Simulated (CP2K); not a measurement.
HgS, 2 atoms in the cell. It takes space group F-43m (No. 216, cubic). Conventional cell: a = 5.852 Å, b = 5.852 Å, c = 5.852 Å, α = 90.00°, β = 90.00°, γ = 90.00°. Hg (site symmetry -43m) is surrounded by 4 S at 2.53 Å. Around S (site symmetry -43m) lie 4 Hg at 2.53 Å. Measurements of this composition are mostly on another form, of space group No. 152.

| Quantity | Value |
| --- | --- |
| Program | CP2K 2026.2 |
| Task | phonons |
| Functional | PBEsol |
| Potentials or basis | POTENTIAL_UZH Hg GTH-PBE-q12, S GTH-PBE-q6; TZVP-MOLOPT-PBE-GTH basis |
| Density cutoff | 6123 eV |
| k mesh | 6 × 6 × 6 |
| Occupations | fermi-dirac, width 0.05 eV |
| Spin | no spin polarisation |
| SCF solver | diagonalisation with k points |
| Quickstep method | GPW |
| EPS_DEFAULT | 1.0E-10 |
| EPS_SCF | 1.0E-7 |
| MAX_SCF | 100 |
| SCF_GUESS | ATOMIC |
| Mesh centred on Gamma | yes |
| CHOLESKY | OFF |
| EPS_EIGVAL | 1.0E-7 |
| MIXING METHOD | BROYDEN_MIXING |
| MIXING ALPHA | 0.4 |
| NBUFFER | 8 |
| NGRIDS | 4 |
| EXTRAPOLATION | USE_PREV_P |
| Basis sets | Hg TZVP-MOLOPT-PBE-GTH-q12, S TZVP-MOLOPT-PBE-GTH-q6 |
| Potentials | Hg GTH-PBE-q12 of POTENTIAL_UZH, S GTH-PBE-q6 of POTENTIAL_UZH |
| ADDED_MOS | [10] |
| Displacement (A) | 0.005 Å |
| REL_CUTOFF (Ry) | 60 Ry |
| MIXING BETA (1/bohr) | 1.5 1/bohr |
| CUTOFF of the grids | 450 Ry |

Potentials or basis: POTENTIAL_UZH Hg GTH-PBE-q12, S GTH-PBE-q6; TZVP-MOLOPT-PBE-GTH basis.

Run with:

```sh
$ OMP_NUM_THREADS=1 cp2k.psmp -i hgs_phonons.inp -o hgs_phonons.out
```

Hardware: 1 thread of Arm Neoverse V2 (shared host).

Task: Estimate the wall time of this run.

Result: Wall time 4.6 min on 1 thread of Arm Neoverse V2, with other jobs on the host, peak memory 0.33 GiB. Counts: scf iterations 161, basis 51.
